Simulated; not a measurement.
Input and command of a calculation (plane waves; scalar-relativistic PAW potentials unless the input names others):

```yaml
crystal:
  lattice:
    - [-2.0632325867, 2.0632325867, 6.4030865035]
    - [2.0632325867, -2.0632325867, 6.4030865035]
    - [2.0632325867, 2.0632325867, -6.4030865035]
  atoms:
    - { symbol: Sr, position: [0.6722079565, 0.6722079565, 0.048957326] }
    - { symbol: Sr, position: [0.3767493695, 0.3767493695, 0.048957326] }
    - { symbol: Hf, position: [-0.0094634653, -0.0094634653, -0.0189269305] }
    - { symbol: O, position: [0.4807640274, -0.0062198883, 0.4745441391] }
    - { symbol: O, position: [-0.0062198883, 0.4807640274, 0.4745441391] }
    - { symbol: O, position: [0.7667469668, 0.7667469668, -0.1370871681] }
    - { symbol: O, position: [0.096165865, 0.096165865, -0.1370871681] }
basis:
  ecutwfc: "25.7 Ry"
kpoints:
  mp_grid: { grid: [8, 8, 8] }
hamiltonian:
  xc: pbe
scf:
  occupations: { method: gaussian, width: 0.05 }
output:
  forces: true
  eigenvalues: true
  stress: true
```

```bash
dft run input.yaml --threads 2 --pin off --max-ram 5120MiB --backend cpu --events-out ev --progress --plain --runs-dir out
```

Abridged log:
```
Warning: basis.ecutwfc = 349.66631326 eV is below the records' recommended 420 eV, and the density's cutoff is lower with it unless basis.ecutrho_ratio is high enough to keep the records' density cutoff: compare with a run at a higher cutoff
Pseudopotentials: kind: paw
Pseudopotential: Sr, paw, valence charge 10, recommended cutoff 420 eV (normal)
Pseudopotential: Hf, paw, valence charge 26, recommended cutoff 420 eV (normal)
Pseudopotential: O, paw, valence charge 6, recommended cutoff 420 eV (normal)
Functional definition: PBE
Crystal: 7 atoms, lattice volume = 109.030 Å³
Basis set: ecut = 349.66631326 eV, 1591 PW (Γ), FFT grids on a1+a3, a2+a3, a3, exchange–correlation on 54×54×90 points (8 copies of the dense FFT grid, shifted against one another)
Bands: 42, of which v1, the nominal top of the filled ones, is band 35 counted from 1 (34 counted from 0)
Symmetry: 4 space group operations
Space group: Fmm2 (ITA 42), of the structure as read, at distance tolerance 4.8e-5 Å
k-points: 95 of 512 (time reversal used)
Initial density: superposition of atomic densities (neutral atoms: chi_scale 0, normalization atom), corrected by the library's trained network
Initial wavefunctions: pseudopotential atomic-orbital guess
Functional: x = pbe(κ = 0.804, μ = 0.21951497), c = pbe(β = 0.06672455)
SCF iter   1: F=—  HF=-25091.051680 eV  |F-HF|=—  |Δ(HF+E_count)|=         —  Δρ=5.01e-3  dr2=1.03e-2  ethr=1.77e-3  ⟨swp⟩=10.0  Hψ=19190  notcnv=0
SCF iter   2: F=—  HF=-25091.059399 eV  |F-HF|=—  |Δ(HF+E_count)|=   7.72e-3  Δρ=2.12e-3  dr2=1.36e-3  ethr=1.47e-5  ⟨swp⟩=2.1  Hψ=7831  notcnv=0  defer=73
SCF iter   3: F=—  HF=-25091.060851 eV  |F-HF|=—  |Δ(HF+E_count)|=   1.45e-3  Δρ=9.24e-4  dr2=3.64e-4  ethr=1.94e-6  ⟨swp⟩=2.9  Hψ=6668  notcnv=0  defer=40
automatic band count: iteration 3 solves 41 bands in place of 42: the levels show a gap, and the empty bands left out lie too high to hold charge; the band table lists the bands solved (type scf.n_extra_bands for more)
SCF iter   4: F=—  HF=-25091.061170 eV  |F-HF|=—  |Δ(HF+E_count)|=   3.19e-4  Δρ=2.43e-4  dr2=5.24e-5  ethr=5.20e-7  ⟨swp⟩=2.0  Hψ=7127  notcnv=0  defer=40
SCF iter   5: F=—  HF=-25091.061148 eV  |F-HF|=—  |Δ(HF+E_count)|=   2.20e-5  Δρ=7.19e-5  dr2=6.36e-6  ethr=7.49e-8  ⟨swp⟩=2.0  Hψ=6090  notcnv=0  defer=40
SCF iter   6: F=—  HF=-25091.061150 eV  |F-HF|=—  |Δ(HF+E_count)|=   1.84e-6  Δρ=4.05e-5  dr2=1.43e-6  ethr=9.09e-9  ⟨swp⟩=2.0  Hψ=6553  notcnv=0  defer=40
SCF iter   7: F=-25091.061150 eV  HF=-25091.061150 eV  |F-HF|=5.33e-8  |Δ(HF+E_count)|=   2.26e-7  Δρ=9.83e-6  dr2=8.65e-8  ethr=1.43e-10  ⟨swp⟩=7.3  Hψ=19861  notcnv=0
SCF 1 converged in 7 iterations: F = -25091.061150 eV  dr2 = 8.65e-8
SCF converged after 7 iterations
Free energy (F): -25091.061150 eV
Harris-Foulkes:  -25091.061150 eV  (|F-HF|=5.33e-8)
Internal energy: -25091.061150 eV  (E = F + TS)
E sigma→0 (E₀):  -25091.061150 eV
Fermi energy:    11.111850 eV
--- Forces (eV/Å), atoms counted from 1 ---
  atom   1  Sr    -0.47274646    -0.47274646     0.17659284
  atom   2  Sr    -0.47274646    -0.47274646    -0.17659284
  atom   3  Hf    -0.15056276    -0.15056276     0.00000000
  atom   4  O     -0.05793047     0.06082069     0.00000000
  atom   5  O      0.06082069    -0.05793047     0.00000000
  atom   6  O      0.54653938     0.54653938     0.19026930
  atom   7  O      0.54653938     0.54653938    -0.19026930
--- Stress (GPa, compression-positive) ---
        3.326589       1.854086       0.000000
        1.854086       3.326589       0.000000
        0.000000       0.000000      -2.066104
  P = ⅓ Tr σ = 1.5290 GPa (15.290 kbar)
```

Apart from outputs and empty bands, the input differs from a reference run on usual settings in basis.ecutwfc: 420 → "25.7 Ry". The reference, at the same geometry (not necessarily relaxed), gave pressure 1.62 GPa, largest force 0.788 eV/Å, gap on the mesh 3.67 eV. This run converged in 7 SCF iterations (reference: 8) with an energy at zero smearing 50.01 meV/atom above the reference's, pressure 1.53 GPa, largest force 0.796 eV/Å, gap on the mesh 3.67 eV. Its cutoff is looser than usual, and the result moved.

It took 10 s on 2 threads of Intel(R) Xeon(R) Platinum 8488C (Sapphire Rapids), on a shared host, peak memory 0.53 GiB.